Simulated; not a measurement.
**Pb: the effect of functional**

The system is Pb.

```xyz
1
Lattice="-1.9392 1.9392 1.9392 1.9392 -1.9392 1.9392 1.9392 1.9392 -1.9392" Properties=species:S:1:pos:R:3 pbc="T T T"
Pb    0.0000    0.0000    0.0000
```

This isn't the form of Pb at room conditions, which is fcc.

The cell isn't the ideal one: volume scaled by 0.94.

Alike in all runs:

| Item | Value |
| --- | --- |
| Program | unnamed code |
| Task | single point |
| Potentials or basis | all-electron LAPW, scalar-relativistic |
| Basis error allowed | 0.001 eV/atom |
| k mesh | 9 × 9 × 9 |
| Occupations | fermi-dirac, width 0.05 eV |
| Spin | no spin polarisation |

Question: One run gave: pressure 2.7 GPa. Which functional did it use?
A. LDA
B. PBEsol
C. r2SCAN

Answer: C.

```csv
functional,cutoff,pressure (GPa)
LDA,172 eV (chosen from the basis error),-0.8
PBEsol,172 eV (chosen from the basis error),0.8
r2SCAN,171 eV (chosen from the basis error),2.7
```

Wall times: LDA single point, 3 s; PBEsol single point, 3.1 s; r2SCAN single point, 4.5 s. They ran on one thread of Arm Neoverse V2. Each time covers all that its run computed. The hosts were shared, so the times are rough. The program was a development build.
